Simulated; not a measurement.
MnPd:

```xyz
2
Lattice="2.8770 0.0000 0.0000 0.0000 2.8770 0.0000 0.0000 0.0000 3.5850" Properties=species:S:1:pos:R:3 pbc="T T T"
Pd    1.4385    1.4385    1.7925
Mn    0.0000    0.0000    0.0000
```

Program: an electronic-structure code. Alike in all runs: potentials or basis built-in PAW; spin collinear, ferromagnetic start; cell as given; k mesh 9 × 9 × 8.

Q: Order these runs on this cell by their pressure, lowest first.
A. level PBEsol; cutoff (eV) 420; smearing gaussian 0.02 eV
B. level revPBE; cutoff (eV) 420; smearing fermi-dirac 0.05 eV; points for each segment of the path 14
C. level BLYP; cutoff (eV) 420; smearing fermi-dirac 0.05 eV; points for each segment of the path 14
D. level r2SCAN; cutoff (eV) 500; smearing fermi-dirac 0.05 eV; points for each segment of the path 14

A: A (-4.3 GPa), D (1.8 GPa), B (6.4 GPa), C (10.0 GPa).

Caveats: the PAW data sets come from PBE, with cores solved anew for the run's functional, which leaves a small shift of forces and pressure; the magnetic or orbital state may not be the lowest (some runs).

Timing: 4 timed runs behind this (inputs of 2 atoms) needed 3.5 to 7.6 s of wall time each, on 2 threads of Arm Neoverse V2 or Intel Xeon 6975P-C (Granite Rapids). Among them: revPBE band structure, 3.5 s; r2SCAN band structure, 7.6 s. Each time covers all that its run computed. The hosts were shared, and the program was a development build.
